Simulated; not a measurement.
**Structure relaxation of Cu2Se**

The calculation used DFT PBE, scalar-relativistic, plane waves, PAW.

The start is a database structure of Cu2Se, space group F-43m (No. 216).

The final relaxation ran on this input, with the default PAW datasets:

```yaml
crystal:
  lattice:
    - [0.0, 2.92, 2.92]
    - [2.92, 0.0, 2.92]
    - [2.92, 2.92, 0.0]
  atoms:
    - { symbol: Cu, position: [0.75, 0.75, 0.75] }
    - { symbol: Cu, position: [0.5, 0.5, 0.5] }
    - { symbol: Se, position: [0.0, 0.0, 0.0] }
basis:
  ecutwfc: 420
kpoints:
  mp_grid: { grid: [14, 14, 14] }
hamiltonian:
  xc: pbe
scf:
  occupations: { method: gaussian, width: 0.1 }
output:
  forces: true
  stress: true
  eigenvalues: true
relax:
  adjacent_minimum: "off"
  f_tol: 0.01
  max_steps: 80
  cell: { stress_tol: 0.05 }
```

Launched as:

```bash
dft run input.yaml --threads 1 --pin off --max-ram 2560MiB --backend cpu --events-out ev --progress --plain --runs-dir out
```

It took 2.1 min on 1 thread of Intel(R) Xeon(R) Processor @ 2.70GHz, with other jobs on the host, peak memory 0.49 GiB.

End of the output:

```
SCF converged after 9 iterations
Free energy (F): -18719.299397 eV
Harris-Foulkes:  -18719.299397 eV  (|F-HF|=1.09e-11)
Internal energy: -18719.297609 eV  (E = F + TS)
E sigma→0 (E₀):  -18719.298503 eV
Entropy (-TS):   -0.001787 eV (-0.596 meV/atom)
Fermi energy:    12.548210 eV
--- Per-component energies (eV) ---
  E_band       = -1191.063543
  E_kinetic    = 718.573314
  E_local      = -11724.089774  (includes V_loc(G=0)·N_el)
  E_nonlocal   = 203.013305
  E_hartree    = 5326.221235
  E_xc         = -280.676409
  E_vxc        = -325.866713  (∫ρ·V_xc dr)
  E_paw        = -5253.542794  (= ΣΔE_a)
  E_vpaw       = -715.135981  (= ΣTr[D̂ρ^β])
  E_aug_tail   = -0.000150  (compensation charges beyond the density's cutoff)
  E_ewald      = -7708.796335
  E_smearing   = -0.001787  (= −TS)
  E_closure    =  0.000000  (closes the sum)
  Σ components = -18719.299397   (vs F -18719.299397, Δ=0.00e0)
--- Forces (eV/Å), atoms counted from 1 ---
  atom   1  Cu     0.00000000     0.00000000     0.00000000
  atom   2  Cu     0.00000000     0.00000000     0.00000000
  atom   3  Se     0.00000000     0.00000000     0.00000000
  max |Σ_I F_I| component: 5.32e-17 eV/Å
--- Stress (GPa, compression-positive) ---
        0.028875       0.000000       0.000000
        0.000000       0.028875       0.000000
        0.000000       0.000000       0.028875
  P = ⅓ Tr σ = 0.0289 GPa (0.289 kbar)
--- Relaxed structure (3 steps of the walk, 3 accepted, 1 SCFs on fresh bases) ---
  F+E_penalty+E_count = -18719.29939662 eV   max|allowed force component| = 2.390e-17 eV/Å   (the final SCF, on the basis selected at the relaxed cell)
  cell:  # Å, volume = 48.8513 Å³
    - [0.000000, 2.901453, 2.901453]
    - [2.901453, 0.000000, 2.901453]
    - [2.901453, 2.901453, 0.000000]
  atoms:
    - { symbol: Cu, position: [0.75, 0.75, 0.75] }
    - { symbol: Cu, position: [0.5, 0.5, 0.5] }
    - { symbol: Se, position: [0.000000, 0.000000, 0.000000] }
```

Total energies depend on the potentials used, so only differences within one code and one set of settings carry meaning.

The result has space group F-43m (No. 216). Cu on Wyckoff site d (1 atom of the primitive cell) has 4 Cu at 2.51 Å and 4 Se at 2.51 Å; Cu on Wyckoff site b (1 atom of the primitive cell) is coordinated by 4 Cu at 2.51 Å and 6 Se at 2.90 Å; Se has 4 Cu at 2.51 Å and 6 Cu at 2.90 Å.

Against the elements it lies at 0.04 eV/atom. Energies over the elements count from the elements' standard structures at the same level, with no empirical corrections.

The k mesh leaves about 4 meV/atom of noise in metals.

Symmetry constrained the relaxation, so the result can be a saddle point.